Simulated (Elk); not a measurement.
Gd under changes of volume

One of the cells (35.272 Å³/atom); the others are scaled copies at fixed shape and fractional positions:

```
Gd
1.0
     0.00000    2.60294    2.60294
     2.60294    0.00000    2.60294
     2.60294    2.60294    0.00000
Gd
1
Cartesian
  0.0000 0.0000 0.0000
```

This isn't the form of Gd at room conditions, which is hcp.

```yaml
Program: Elk 11.2.3 (patched build)
Functional: PBE
Potentials_or_basis: APW+lo converged
rgkmax: 10
k_mesh: 9 × 9 × 9
Occupations: fermi-dirac, width 0.05 eV
Spin: collinear spin, ferromagnetic start
Seed_fields_in_the_spheres: "[7.0] a.u."
```

| volume (Å³/atom) | energy over the lowest point (meV/atom) | moment (μB per cell) |
| --- | --- | --- |
| 32.505 | 0.00 | 7.48 |
| 33.197 | ? | ? |
| 33.888 | 5.33 | 7.50 |
| 35.272 | 20.12 | 7.53 |
| 35.963 | 30.27 | 7.56 |
| 36.655 | 41.99 | 7.58 |

Problem. What does the run at 33.197 Å³/atom give?

Solution. Energy over the lowest point 1.23 meV/atom; moment 7.48 μB per cell.

Worked out: A Birch-Murnaghan fit of order 3 (a polynomial in V^(-2/3)) to the other rows has its minimum at 32.54 Å³/atom with B0 = V·E''(V) = 34 GPa and B' = 5.5. It gives 1.32 meV/atom at 33.197 Å³/atom, against the run's 1.23. A parabola through the other rows of the moment, of slope 0.014 μB per Å³/atom there, gives 7.49 μB, against the run's 7.48.

Energies are extrapolated to zero smearing.

Caveats: no other magnetic states were tried.

Timing: 6 timed runs behind this (PBE equation of state) took 41 to 49 s of wall time each (median 42 s), on 4 threads of Arm Neoverse V2. Launch command: `OMP_NUM_THREADS=4 elk`. The hosts were shared with other jobs.
